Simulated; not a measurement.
# TiO2: other elements on the same sites

An exercise on one series of results from a longer session: the logs are not shown, and one member is left open.

Computed with an electronic-structure code (DFT r2SCAN+U, scalar-relativistic, plane waves, PAW, unless a step's input says otherwise).

1 further run of the same task is left out (set aside as unsound or not needed). Runs told in other sessions of the task aren't counted.

## Starting point

It takes space group I4_1/amd (No. 141, tetragonal). Conventional cell: a = 3.797 Å, b = 3.797 Å, c = 9.660 Å, α = 90.00°, β = 90.00°, γ = 90.00°. Around Ti (site symmetry -4m2) lie 6 O at 1.95 to 1.99 Å. Around O (site symmetry 2mm) lie 3 Ti at 1.95 to 1.99 Å.

Coordinates:

```cif
data_structure
_symmetry_space_group_name_H-M 'P 1'
_symmetry_Int_Tables_number 1
_cell_length_a 3.7969
_cell_length_b 3.7969
_cell_length_c 5.5262
_cell_angle_alpha 110.094
_cell_angle_beta 110.094
_cell_angle_gamma 89.999
_cell_volume 69.63
loop_
_atom_site_label
_atom_site_type_symbol
_atom_site_fract_x
_atom_site_fract_y
_atom_site_fract_z
_atom_site_occupancy
Ti1 Ti 0.12499 0.87501 0.25000 1
Ti2 Ti 0.87501 0.12499 0.75000 1
O1 O 0.33113 0.08113 0.66227 1
O2 O 0.66887 0.91887 0.33773 1
O3 O 0.91887 0.66887 0.83773 1
O4 O 0.08113 0.33113 0.16227 1
```

It goes back to an entry of the Materials Project, which need not be the stable form.

It is the result of an earlier relaxation at this level (volume 11.61 Å³/atom; gap on the mesh: 3.16 eV).

Set-up of the first run:

Input file input.yaml:

```yaml
crystal:
  lattice:
    - [2.5611396663, -2.561145432, -0.0192302636]
    - [2.5611396663, 2.561145432, -0.0192302636]
    - [-2.5266058372, 0.0, 4.6267803912]
  atoms:
    - { symbol: Mn, position: [0.1249948856, 0.8750051144, 0.25], spin: 4.0 }
    - { symbol: Mn, position: [0.8750051144, 0.1249948856, 0.75], spin: 4.0 }
    - { symbol: O, position: [0.3311340197, 0.0811285948, 0.6622697779] }
    - { symbol: O, position: [0.6688659803, 0.9188714052, 0.3377302221] }
    - { symbol: O, position: [0.9188714052, 0.6688659803, 0.8377302221] }
    - { symbol: O, position: [0.0811285948, 0.3311340197, 0.1622697779] }
basis:
  ecutwfc: 500
kpoints:
  mp_grid: { grid: [6, 6, 6] }
hamiltonian:
  xc: r2scan
  hubbard: { sites: [{ species: Mn, l: d, u_eff: 3.9 }] }
scf:
  occupations: { method: gaussian, width: 0.1 }
  lower_state_search: "off"
output:
  forces: true
  stress: true
  eigenvalues: true
  populations: true
magnetization:
  spin_polarized: true
```

The run is started by

```bash
$ dft run input.yaml --threads 1 --pin off --max-ram 2560MiB --backend cpu --events-out ev --progress --plain --runs-dir out
```

Among the steps run: A first look at the start (MnO2); Coarse relaxation (MnO2); The relaxation (MnO2).

One table of the session follows, with a row left open; its other results are not shown here.

It belongs to the step «The crystals compared». Lengths are those of the vectors of the cell that was run:

| swap | volume (Å³/atom) | a (Å) | b (Å) | c (Å) |
| --- | --- | --- | --- | --- |
| none | 11.61 | 3.797 | 3.797 | 5.526 |
| O → S, Ti → Zr | 24.11 | 5.081 | 5.081 | 6.656 |
| Ti → Hf | ? | ? | ? | ? |
| Ti → Mn | 10.50 | 3.744 | 3.744 | 5.218 |

**Question.** Estimate the row for Ti → Hf.

As computed: volume (Å³/atom): 14.01; a (Å): 3.993; b (Å): 3.993; c (Å): 5.980. In the column «volume (Å³/atom)» it lies between none (11.61) and O → S, Ti → Zr (24.11).

Lengths are those of the computed cell. Rows of earlier swaps come from the sessions before.

Limits of these values: Other magnetic orders or occupations could lie lower; they were not searched in full. Warnings in the runs' records: filled band counts differ across k points, near symmetry operations not taken, structure snapped to symmetry, stability check not made.

Time and hardware: 9 timed runs behind this (inputs of 6 atoms) took 64 s to 5.1 min of wall time each (median 2.1 min), on one thread of AMD EPYC 7R43 (Zen 3) or Arm Neoverse V1. Among them: r2SCAN+U single point, 92 s; r2SCAN cell relaxation (2 runs), 2.1 to 2.5 min each; r2SCAN+U cell relaxation (3 runs), 2.5 to 5.1 min each. Each time covers all that its run computed. The hosts were shared, and the program was a development build.
